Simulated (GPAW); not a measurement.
Crystal: InAs.

```
In As
1.0
     0.00000    3.01800    3.01800
     3.01800    0.00000    3.01800
     3.01800    3.01800    0.00000
In As
1 1
Direct
  0.00000 0.00000 0.00000
  0.75000 0.75000 0.75000
```

* Program: GPAW 26.7.0
* Task: relaxation of cell and atoms
* Functional: revPBE
* Dispersion: D3(BJ)
* Potentials or basis: the program's PAW data sets (release 1.2.1) made for this functional
* Cutoff: 600 eV
* Basis: pw
* k mesh: 8 × 8 × 8
* Occupations: fermi-dirac, width 0.05 eV
* Spin: no spin polarisation

At the start: pressure 1.3 GPa; volume 27.49 Å³/atom.

Question: How do energy, volume and symmetry change on relaxing?

Answer: Over 11 steps the energy falls by 2.6 meV/atom and the volume is 28.14 Å³/atom (+2.4 %); space group F-43m (No. 216, to 0.05 Å).

Step by step:
```tsv
step	energy change (eV)	largest force (eV/Å)	pressure (GPa)	volume (Å³)
1	0.0000	0.0000	1.31	54.98
2	-0.0014	0.0000	1.10	55.16
3	-0.0034	0.0000	0.73	55.51
4	-0.0049	0.0000	0.25	55.96
5	-0.0050	0.0000	-0.24	56.45
6	-0.0050	0.0000	-0.23	56.44
7	-0.0051	0.0000	-0.21	56.43
8	-0.0051	0.0000	-0.19	56.40
9	-0.0051	0.0000	-0.16	56.37
10	-0.0052	0.0000	-0.12	56.33
11	-0.0052	0.0000	-0.08	56.29
```

Final structure:
```
In As
1.0
     0.00000    3.04175    3.04175
     3.04175    0.00000    3.04175
     3.04175    3.04175    0.00000
In As
1 1
Direct
  0.00000 0.00000 0.00000
  0.75000 0.75000 0.75000
```

Caveat: the real-space grid changes only in steps as the cell moves; pairwise dispersion overbinds metals, which lowers pressure and volume.

Run time: the revPBE+D3(BJ) cell relaxation behind this (2 atoms in its input) needed 2.3 min of wall time on one thread of Arm Neoverse V1. The host was shared with other jobs, which can slow a run.
